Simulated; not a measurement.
**What moves the pressure of Tl?**

```xyz
1
Lattice="-1.9410 1.9410 1.9410 1.9410 -1.9410 1.9410 1.9410 1.9410 -1.9410" Properties=species:S:1:pos:R:3 pbc="T T T"
Tl    0.0000    0.0000    0.0000
```

The cell is COD entry 9008555, as deposited and not checked against the literature; nothing was relaxed.

Computed with DFT, PBE, all-electron LAPW, scalar-relativistic.

Numerical set-up: a Γ-centred 13×13×13 k mesh, Fermi–Dirac smearing of 0.05 eV, basis error target 0.25 meV/atom, no spin polarisation.

Spin–orbit coupling is off unless a change turns it on.

In this reference run the pressure is 2.3 GPa (positive in compression). Each change below is made alone, on the same k mesh, with fractional coordinates held unless an atom is moved; x, y and z are the Cartesian axes.

Order the changes by the shift of the pressure, most negative first.
A. functional r2scan
B. spin-orbit coupling on
C. functional lda
D. no relativity
E. volume scaled by 0.975
F. functional pbesol

C (-4.8 GPa), F (-3.1 GPa), A (-1.3 GPa), B (-0.6 GPa), E (+1.0 GPa), D (+2.4 GPa).

Timing: 7 timed runs behind this needed 10 s to 2.4 min of wall time each (median 13 s), on one thread (processor not recorded). Launch command of the longest: `dft run input.yaml --threads 1 --pin off --max-ram 2048MiB --backend cpu --events-out ev --progress --plain --runs-dir out`. The program was a development build.
